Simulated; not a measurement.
**Varying the input for NaTiO₂**

All trials start from this input:

```yaml
crystal:
  lattice:
    - [1.50659145, 0.8698309792, 5.3990454898]
    - [-1.50659145, 0.8698309792, 5.3990454898]
    - [0.0, -1.7396619585, 5.3990454898]
  atoms:
    - { symbol: Na, position: [0.0, 0.0, 0.0] }
    - { symbol: Ti, position: [0.5, 0.5, 0.5], spin: 1.0 }
    - { symbol: O, position: [0.76380361, 0.76380361, 0.76380361] }
    - { symbol: O, position: [0.23619639, 0.23619639, 0.23619639] }
basis:
  ecutwfc: 420
kpoints:
  mp_grid: { grid: [6, 6, 6] }
hamiltonian:
  xc: pbe
scf:
  occupations: { method: gaussian, width: 0.1 }
  lower_state_search: "off"
output:
  forces: true
  stress: true
  eigenvalues: true
  populations: true
magnetization:
  spin_polarized: true
```

Command:

```bash
dft run input.yaml --threads 1 --pin off --max-ram 1331MiB --backend cpu --events-out ev --progress --plain --runs-dir out
```

The run converges in 16 SCF iterations on 32 irreducible k-points: pressure 2.50 GPa, largest force 0.066 eV/Å, no gap, cell moment 0.66 μB.

Settings here are deliberately varied, not converged. Each trial's input is given as a difference from the reference's; energies are extrapolated to zero smearing where there is one, and pressure is positive in compression.

**Question.** Trial 1 (volume scaled):

```diff
 crystal:
   lattice:
-    - [1.50659145, 0.8698309792, 5.3990454898]
-    - [-1.50659145, 0.8698309792, 5.3990454898]
-    - [0.0, -1.7396619585, 5.3990454898]
+    - [1.6400562185, 0.9468868992, 5.877331993]
+    - [-1.6400562185, 0.9468868992, 5.877331993]
+    - [0.0, -1.8937737985, 5.877331993]
   atoms:
-    - { symbol: Ti, position: [0.5, 0.5, 0.5], spin: 1.0 }
+    - { symbol: Ti, position: [0.5, 0.5, 0.5], spin: 0.48 }
 kpoints:
-  mp_grid: { grid: [6, 6, 6] }
+  mp_grid: { grid: [7, 3, 1] }
 scf:
-  occupations: { method: gaussian, width: 0.1 }
+  occupations: { method: cold, width: 0.11 }
+  mixing: { beta: 0.88 }
+  initial_density: { chi_scale: 0, normalization: atom }
+  max_iter: 77
```

What happens?

**Answer.** The run converges in 15 SCF iterations on 11 irreducible k-points: energy 237 meV per atom above the reference, pressure -21.39 GPa, largest force 1.542 eV/Å, no gap, cell moment 1.00 μB. It warns that the state wasn't tested for a lower one; that the mesh lowers the symmetry.

**Question.** Trial 2:

```diff
 crystal:
   atoms:
-    - { symbol: Ti, position: [0.5, 0.5, 0.5], spin: 1.0 }
+    - { symbol: Ti, position: [0.5, 0.5, 0.5], spin: 0.48 }
 basis:
-  ecutwfc: 420
+  ecutwfc: 30
 kpoints:
-  mp_grid: { grid: [6, 6, 6] }
+  mp_grid: { grid: [3, 3, 3] }
 scf:
+  max_iter: 61
 output:
+  band_gap: true
```

How does this run end?

**Answer.** The program refuses the input:

```text
Error: YAML parse error: error: line 26 column 3: unknown field `band_gap`, expected one of write_density, write_potential, write_potential_components, volumetric_format, write_bands, fatbands, populations, hubbard, elf, band_densities, bader, dos, optics, efg, charged_corrections, wannier …
```

Next try, without the unknown key:

```diff
 output:
-  band_gap: true
```

The program refuses the input:

```text
Error: inconsistent input (basis.ecutwfc, kpoints): the smallest per-k basis holds n_pw = 14 plane waves (k-point 3, counted from 0 among those solved) but the deck needs at least 18 band(s) per channel, and no run solves more bands than the smallest per-k basis has plane waves …
```

Next try, with these keys changed back:

```diff
 basis:
-  ecutwfc: 30
+  ecutwfc: 420
```

The run converges in 15 SCF iterations on 6 irreducible k-points: energy 19.6 meV per atom below the reference, pressure 1.41 GPa, largest force 0.288 eV/Å, no gap, cell moment 0.33 μB.

**Question.** Trial 3:

```diff
 crystal:
   atoms:
-    - { symbol: Ti, position: [0.5, 0.5, 0.5], spin: 1.0 }
+    - { symbol: Ti, position: [0.5, 0.5, 0.5] }
 basis:
-  ecutwfc: 420
+  ecutwfc: 380
 hamiltonian:
-  xc: pbe
+  xc: pbesol
 scf:
-  lower_state_search: "off"
 output:
-  forces: true
+  forces: false
-  populations: true
-magnetization:
-  spin_polarized: true
```

How does this run end?

**Answer.** The run converges in 7 SCF iterations on 32 irreducible k-points: pressure -3.82 GPa, no gap. It warns that the cutoff lies under the recommended one, 420 eV for these potentials.

**Question.** Trial 4:

```diff
 crystal:
   atoms:
-    - { symbol: Ti, position: [0.5, 0.5, 0.5], spin: 1.0 }
+    - { symbol: Ti, position: [0.5, 0.5, 0.5], spin: 0.48 }
 basis:
-  ecutwfc: 420
+  ecutwfc: 310
 kpoints:
-  mp_grid: { grid: [6, 6, 6] }
+  mp_grid: { grid: [6, 4, 1] }
 scf:
+  mixing: { preconditioner: kerker, globalisation: backtrack }
+  initial_density: { chi_scale: 0, normalization: atom }
+  max_iter: 65
```

What does the program give?

**Answer.** The run converges in 19 SCF iterations on 14 irreducible k-points: energy 211 meV per atom above the reference, pressure 3.41 GPa, largest force 0.107 eV/Å, no gap, cell moment 0.71 μB. It warns that the cutoff lies under the recommended one, 420 eV for these potentials; that the state wasn't tested for a lower one; that the mesh lowers the symmetry.